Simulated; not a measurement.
A run of the program:

input.yaml

```yaml
crystal:
  lattice:
    - [-2.837898, 2.837898, 5.66021]
    - [2.837898, -2.837898, 5.66021]
    - [2.837898, 2.837898, -5.66021]
  atoms:
    - { symbol: Si, position: [0.875, 0.263618, 0.888618] }
    - { symbol: Si, position: [0.013618, 0.625, 0.888618] }
    - { symbol: Si, position: [0.736382, 0.125, 0.111382] }
    - { symbol: Si, position: [0.375, 0.986382, 0.111382] }
    - { symbol: O, position: [0.633727, 0.133727, 0.5] }
    - { symbol: O, position: [0.467877, 0.967877, 0.935754] }
    - { symbol: O, position: [0.032123, 0.532123, 0.064246] }
    - { symbol: O, position: [0.116273, 0.116273, 0.0] }
    - { symbol: O, position: [0.883727, 0.883727, 0.0] }
    - { symbol: O, position: [0.866273, 0.366273, 0.5] }
    - { symbol: O, position: [0.282123, 0.717877, 0.0] }
    - { symbol: O, position: [0.717877, 0.282123, 0.0] }
kpoints:
  mp_grid: { grid: [7, 7, 7] }
  band_path:
    path:
      - [0.0, 0.0, 0.0]
      - [0.0, 0.0, 0.5]
      - [-0.1256893498, 0.1256893498, 0.5]
      - [-0.3128446749, 0.3128446749, 0.3128446749]
      - [0.0, 0.0, 0.0]
      - [0.5, 0.5, -0.5]
      - [0.3128446749, 0.6871553251, -0.3128446749]
      - [0.0, 0.5, 0.0]
    npoints: 10
scf:
  occupations: { method: fermi_dirac, width: 0.05 }
hamiltonian:
  xc: r2scan
  pseudopotentials: { kind: all_electron, lapw: { basis_error: 0.002 } }
output:
  forces: true
  stress: true
  eigenvalues: true
```

Potentials or basis: all-electron LAPW, scalar-relativistic.

Run with:

```console
$ dft run input.yaml --threads 8 --pin off --max-ram 24576MiB --backend cpu --events-out ev --progress --plain --runs-dir out
```

Hardware: 8 threads of AMD EPYC (Zen 3), on a shared host.

Task: How long does it take, and how much memory?

Result: Wall time 5 min on 8 threads of AMD EPYC (Zen 3), with other jobs on the host, peak memory 2.6 GiB. Counts: scf iterations 9, plane waves 4661, k points 40, bands 68.
